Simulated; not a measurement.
Level of theory: DFT PBE, scalar-relativistic, plane waves, PAW. Settings: cutoff 420 eV, Γ-centred meshes spaced at most about 0.3 Å⁻¹ (2π included), Gaussian smearing. No spin polarisation.

Each guess is relaxed in cell and atoms at zero pressure, on a coarse mesh first where it starts far from rest and then on a converged one. The steps can't lower the symmetry of the start, but it can rise. Energies are static (0 K, no zero-point motion).

Two unrelaxed guesses for Li2S:

A.

```yaml
crystal:
  lattice:
    - [3.67724, -8.49632, 0.00000]
    - [3.67724, 8.49632, 0.00000]
    - [0.00000, 0.00000, 6.51549]
  atoms:
    - { symbol: Li, position: [0.00000, 0.50000, 0.50000] }
    - { symbol: Li, position: [0.50000, 0.00000, 0.50000] }
    - { symbol: Li, position: [0.60836, 0.39164, 0.23152] }
    - { symbol: Li, position: [0.60836, 0.39164, 0.76848] }
    - { symbol: Li, position: [0.39164, 0.60836, 0.23152] }
    - { symbol: Li, position: [0.39164, 0.60836, 0.76848] }
    - { symbol: S, position: [0.67805, 0.32195, 0.50000] }
    - { symbol: S, position: [0.32195, 0.67805, 0.50000] }
    - { symbol: S, position: [0.50000, 0.50000, 0.00000] }
```

B.

```yaml
crystal:
  lattice:
    - [3.58288, -6.20573, 0.00000]
    - [3.58288, 6.20573, 0.00000]
    - [0.00000, 0.00000, 7.84663]
  atoms:
    - { symbol: Li, position: [0.70337, 0.49456, 0.81427] }
    - { symbol: Li, position: [0.29663, 0.50544, 0.81427] }
    - { symbol: Li, position: [0.72969, 0.27031, 0.50000] }
    - { symbol: Li, position: [0.27031, 0.72969, 0.50000] }
    - { symbol: Li, position: [0.50544, 0.29663, 0.18573] }
    - { symbol: Li, position: [0.49456, 0.70337, 0.18573] }
    - { symbol: S, position: [0.00000, 0.50000, 0.66667] }
    - { symbol: S, position: [0.50000, 0.50000, 0.00000] }
    - { symbol: S, position: [0.50000, 0.00000, 0.33333] }
```

Task: Where do they end, and which end is lower?

Result: B ends lower, by 19 meV/atom. A: Cmmm at 45.2 Å³/atom → Cmmm at 47.7 Å³/atom; B: C222 at 38.8 Å³/atom → C222 at 40.0 Å³/atom. Counting S atoms around Li (those within 1.25 times the shortest such distance or 1.15 times the sum of covalent radii), the end of A and the end of B both have Li 2. End of A. Conventional cell: a = 7.499 Å, b = 16.830 Å, c = 6.809 Å. Li on a site of symmetry 2/m is surrounded by 2 S at 2.26 Å; Li on a site of symmetry m has 2 S at 2.25–2.26 Å; around S on a site of symmetry m2m lie 4 Li at 2.25–2.26 Å; 1 more site not described. End of B. Conventional cell: a = 7.219 Å, b = 12.582 Å, c = 7.937 Å. Around Li on a site of symmetry 1 lie 2 S at 2.26 Å; around Li on a site of symmetry 2 lie 2 S at 2.26 Å; around S on a site of symmetry 2 lie 4 Li at 2.26 Å; 1 more site not described.

Ends held by symmetry can be saddle points. Neither end is the lowest form computed: that has the anti-fluorite type, space group Fm-3m (No. 225), is reached from a cell as deposited in COD and lies 0.34 eV/atom below the better end. Some types were kept out of the candidates beforehand, so the set may lack a known form.
